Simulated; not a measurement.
**Epitaxial strain in Ge: moduli and critical thickness**

Computed with DFT PBE, scalar-relativistic, plane waves, PAW. (420 eV cutoff, 14×14×10 k-mesh, Gaussian smearing of 0.10 eV, no spin polarisation)

Reference structure (relaxed):

```
CELL_PARAMETERS angstrom
2.87982 2.87982 0.00000
-2.87982 2.87982 0.00000
0.00000 0.00000 5.75963
ATOMIC_POSITIONS crystal
Ge 0.50000 0.50000 0.50000
Ge 0.50000 0.00000 0.25000
Ge 0.00000 0.00000 0.00000
Ge 0.00000 0.50000 0.75000
```

The a-b plane is strained alike in both directions, as on a substrate, while c and the atoms relax within the symmetry that the strain leaves. Stress is positive in compression; energies are free energies at the smearing used, per atom. Filled and empty bands just touch here, as in a zero-gap semiconductor; spin-orbit coupling, left out, could open a gap.

| strain (%) | c (Å) | σ in plane (GPa) | ΔE (meV/atom) |
| --- | --- | --- | --- |
| -6.0 | 6.0113 | 8.77 | 72.40 |
| -4.0 | 5.9252 | 5.46 | 30.84 |
| -2.0 | 5.8431 | 2.54 | 7.43 |
| +0.0 | 5.7596 | 0.05 | 0.00 |
| +2.0 | 5.6798 | -2.06 | 6.28 |
| +4.0 | 5.5952 | -3.80 | 24.07 |
| +6.0 | 5.5083 | -5.25 | 51.51 |

Get the biaxial modulus twice, from the stresses and from the energies of the innermost pair.

From stress: M = −Δσ/Δε = (2.54 − (-2.06)) / 0.040 = 115 GPa. Two in-plane directions each store σε/2, so the energy density is Mε²: M = (mean ΔE)/(V ε²) = 6.86 meV / (23.883 Å³ × 0.020²) × 0.16022 GPa Å³/meV = 115 GPa. The two agree.

How well does Mε², with M from the stresses, predict the outermost points?

61.7 meV predicted against 72.4 computed at -6.0 %; 61.7 meV predicted against 51.5 computed at +6.0 %. Compression costs more than stretching, the usual sign of bonds that stiffen as they shorten.

How does c respond, and up to what thickness can a film with 1 % or 2 % misfit stay coherent on a thick substrate?

c answers with ε_c = −0.71 ε. In an isotropic solid that ratio is 2ν/(1 − ν), so ν = r/(2 + r) = 0.26. A film of thickness h stores Mε²h per area, 11.5 mJ/m² per nm at 1 %. The Matthews–Blakeslee balance for pure edge misfit dislocations, h = b/(8πf(1 + ν)) × (ln(h/b) + 1), with b taken as the in-plane vector a = 4.07 Å, solved by iteration, gives 4.3 nm at f = 1 % and 1.5 nm at 2 %. This is an isotropic estimate in which the moduli cancel; the real Burgers vector, glide system, anisotropy and slow kinetics can shift it by a factor of a few, mostly upward.

Wall time of the runs with 4 atoms in the input, where recorded: PBE single point, 26 s on one thread of AMD EPYC 7R43 (Zen 3); PBE cell relaxation (6 runs), 2.2 to 2.8 min each on one thread of Intel Xeon Platinum 8259CL (Skylake/Cascade Lake). Launch command: `dft run input.yaml --threads 1 --pin off --max-ram 2560MiB --backend cpu --events-out ev --progress --plain --runs-dir out`. Each time covers all that its run computed. The hosts were shared, and the program was a development build.
